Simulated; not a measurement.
# PbZrO3 (Pm-3m) under strain

PbZrO3 (Pm-3m) from a database of computed structures, relaxed with r2SCAN. It is cubic, Pm-3m (No. 221); a = 4.160 Å in the conventional setting, 14.39 Å³ an atom. Zr is surrounded by 6 O at 2.08 Å; Pb is surrounded by 12 O at 2.94 Å; O is surrounded by 2 Zr at 2.08 Å and 4 Pb at 2.94 Å.

The axes x, y and z are those of this cell:
```yaml
crystal:
  lattice:
    - [4.15953, 0.00000, 0.00000]
    - [0.00000, 4.15953, 0.00000]
    - [0.00000, 0.00000, 4.15953]
  atoms:
    - { symbol: Zr, position: [0.00000, 0.00000, 0.00000] }
    - { symbol: Pb, position: [0.50000, 0.50000, 0.50000] }
    - { symbol: O, position: [0.50000, 0.00000, 0.00000] }
    - { symbol: O, position: [0.00000, 0.00000, 0.50000] }
    - { symbol: O, position: [0.00000, 0.50000, 0.00000] }
```

Unstrained: PBE gives an indirect gap of 2.391 eV, from M to X; the least direct gap is 2.449 eV at X. The r2SCAN gap is indirect, 2.851 eV (M to X), below the direct gap of 2.884 eV at X. The HSE06 gap is direct at X: 3.482 eV. Meshes: PBE 6×6×6, r2SCAN 6×6×6, HSE06 4×4×4. Strains are changes of length per length, and xy shears are angles. After each strain the atoms were relaxed again with r2SCAN within the symmetry that the strain leaves, so tilts or polar shifts that break it weren't tested; points keep the names that they have in the unstrained zone. The values are computed, spin-unpolarised, and not measurements.

Changes of the least gap in eV (an overlap counts as a negative gap):
```csv
strain,volume change (%),space group,PBE,r2SCAN,HSE06,"energy rise, r2SCAN (meV/atom)"
"xy shear, engineering strain (angle) -4.21 %",0.0,Cmmm,-0.106,-0.109,-0.093,5.6
"epitaxial +4.3 % in the xy plane, free normal strain -2.15 %",+6.4,P4/mmm,-0.492,-0.512,-0.466,52.7
isotropic -5.14 % on every length,-14.6,Pm-3m,+0.073,+0.064,-0.048,217.1
```

Xy shear, engineering strain (angle) -4.21 %. HSE06: the gap goes from 3.482 to 3.389 eV (-0.093 eV); it turns from direct (X) to indirect (X → X [(0, 0, 1/2)]); the X points, equivalent before, split by 80 meV, and the conduction bottom lies at those like (0, 0, 1/2); least and direct gap lie within 0.04 eV, so its kind isn't settled. Stress change with r2SCAN, compression positive: xx +0.06, yy +0.06, zz +0.08, xy +2.95 GPa.

Epitaxial +4.3 % in the xy plane, free normal strain -2.15 %. HSE06: the gap goes from 3.482 to 3.016 eV (-0.466 eV). Stress change with r2SCAN, compression positive: xx -12.50, yy -12.50, zz 0.00 GPa.

Isotropic -5.14 % on every length. PBE: the gap goes from 2.391 to 2.464 eV (+0.073 eV); it turns from indirect (M → X) to direct (X). r2SCAN: the gap goes from 2.851 to 2.915 eV (+0.064 eV); it turns from indirect (M → X) to direct (X); least and direct gap lie within 0.04 eV, so its kind isn't settled. HSE06: the gap goes from 3.482 to 3.434 eV (-0.048 eV). Stress change with r2SCAN, compression positive: xx +37.96, yy +37.96, zz +37.96 GPa. For HSE06, dE_g/d ln V = 0.3 eV over this step.

Spin-orbit coupling is left out; in compounds of Pb, Bi, Tl or Hg it can lower a gap by up to about 1 eV, split its edges or invert the bands.

The meshes of the hybrids are coarse, so their gaps aren't converged to the digits shown.

Wall time of the runs with 5 atoms in the input: PBE single point (4 runs), 1.1 to 2.1 s each; r2SCAN single point (4 runs), 2.4 to 4.6 s each; HSE06 single point (4 runs), 35 to 52 s each. They ran on 4 threads of Intel Xeon Platinum 8259CL (Skylake/Cascade Lake). Launch command: `dft run input.yaml --threads 4 --pin off --max-ram 4608MiB --backend cpu --events-out ev --progress --plain --runs-dir out`. Each time covers all that its run computed. The hosts were shared with other jobs. The program was a development build.
